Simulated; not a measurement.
## YTe: strain energy, fitted

YTe, Fm-3m, a = 6.168 Å. The structure is a COD entry; whether it is the stable form wasn't checked. The program: PBE, PAW, 420 eV, Γ-centred 10×10×8 mesh on 4 atoms, Gaussian smearing 0.10 eV; no spin polarisation. Series: strain along c alone, the other axes held, atoms fixed by symmetry; x is the strain in per cent. The axes a, b, c are those of the computed cell (4.361, 4.361, 6.168 Å), along [1 1 0], [-1 1 0], [0 0 1] of the cell named above. y is the free energy over the unstrained cell, V0 = 29.332 Å³/atom.

| x (%) | y (meV/atom) |
| --- | --- |
| -4.5 | ? |
| -3.0 | 14.77 |
| -1.5 | 3.66 |
| 0.0 | 0.00 |
| 1.5 | 2.60 |
| 3.0 | 10.44 |
| 4.5 | 22.59 |

Question: Fit y = c2 x² + c3 x³ to the other rows, turn c2 into a modulus, and predict the missing energy.

Answer: Least squares on the rows shown. y = 1.4217 x² − 0.070041 x³. In eV per unit strain² c2 is 14.22; this is C33 with relaxed ions (E = ½ C33 V0 ε²): 2 × 14.22 × 160.2 / (29.332) = 155 GPa. The unstrained cell keeps some stress along the strain, worth a slope of -0.23 meV/atom per %, which the form leaves out. With a term in x⁴ added, the coefficient of x² becomes 1.344, 5 % less, which shows how far this figure hangs on the form. At x = -4.5 the fit asked for gives 35.17 meV/atom. The run gave 34.89 meV/atom, so the fit is 0.28 meV/atom too high, within the rms miss on the fitted rows (0.30 meV/atom).

Run times: 7 of the runs behind this (PBE single point; inputs of 4 atoms) needed 6.7 to 31 s of wall time each (median 6.8 s), on one thread (processor not recorded). Launch command of the longest: `dft run input.yaml --threads 1 --pin off --max-ram 1331MiB --backend cpu --events-out ev --progress --plain --runs-dir out`. The program was a development build.
